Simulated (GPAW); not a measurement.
Here is a GPAW 26.7.0 calculation.

Contents of run.py:

```python
from ase import Atoms
from ase.calculators.mixing import SumCalculator
from ase.filters import FrechetCellFilter
from ase.io import write
from ase.optimize import BFGS
from dftd4.ase import DFTD4
from gpaw import GPAW, PW

atoms = Atoms(['Se', 'Be'],
              cell=[[0.0, 2.535, 2.535],
                    [2.535, 0.0, 2.535],
                    [2.535, 2.535, 0.0]],
              scaled_positions=[[0.75, 0.75, 0.75],
                                [0.0, 0.0, 0.0]],
              pbc=True)

calc = GPAW(mode=PW(800),
            xc='revPBE',
            kpts={'size': (9, 9, 9), 'gamma': True},
            occupations={'name': 'fermi-dirac', 'width': 0.05},
            nbands=11,
            convergence={'density': 1e-05, 'forces': 0.0001},
            maxiter=150,
            txt='gpaw.txt')
atoms.calc = SumCalculator([calc, DFTD4(method='revpbe')])
opt = BFGS(FrechetCellFilter(atoms), trajectory='relax.traj', logfile='-')
done = opt.run(fmax=0.02, steps=60)
calc.write('gs.gpw')
write('result.traj', atoms)
print('Converged:', done)
print('Cell:', atoms.cell.cellpar().round(4))
print('Volume:', round(atoms.get_volume(), 4))
print(atoms.get_scaled_positions().round(5))
```

Potentials or basis: the program's PAW data sets (release 1.2.1) made for this functional, pw.

Run with:

```sh
$ OMP_NUM_THREADS=1 python run.py
```

Q: Predict the band gap on the k mesh.

A: 2.74 eV, indirect (least direct gap 4.61 eV).

Q: Predict the relaxed volume.

A: 16.71 Å³/atom.

Q: What does it give for the dispersion energy per atom?

A: -0.520 eV.

Final structure:
```cif
data_structure
_symmetry_space_group_name_H-M 'P 1'
_symmetry_Int_Tables_number 1
_cell_length_a 3.6158
_cell_length_b 3.6158
_cell_length_c 3.6158
_cell_angle_alpha 60.000
_cell_angle_beta 60.000
_cell_angle_gamma 60.000
_cell_volume 33.43
loop_
_atom_site_label
_atom_site_type_symbol
_atom_site_fract_x
_atom_site_fract_y
_atom_site_fract_z
_atom_site_occupancy
Se1 Se 0.75000 0.75000 0.75000 1
Be1 Be 0.00000 0.00000 0.00000 1
```

Caveat: the real-space grid changes only in steps as the cell moves; an odd mesh through Γ misses points on the zone boundary, where band edges often lie. As with any semilocal functional, this revPBE gap is likely too small.

The revPBE+D4 cell relaxation behind this (2 atoms in its input) took 53 s (wall time) on one thread of Arm Neoverse V2. The host was shared with other jobs, which can slow a run.
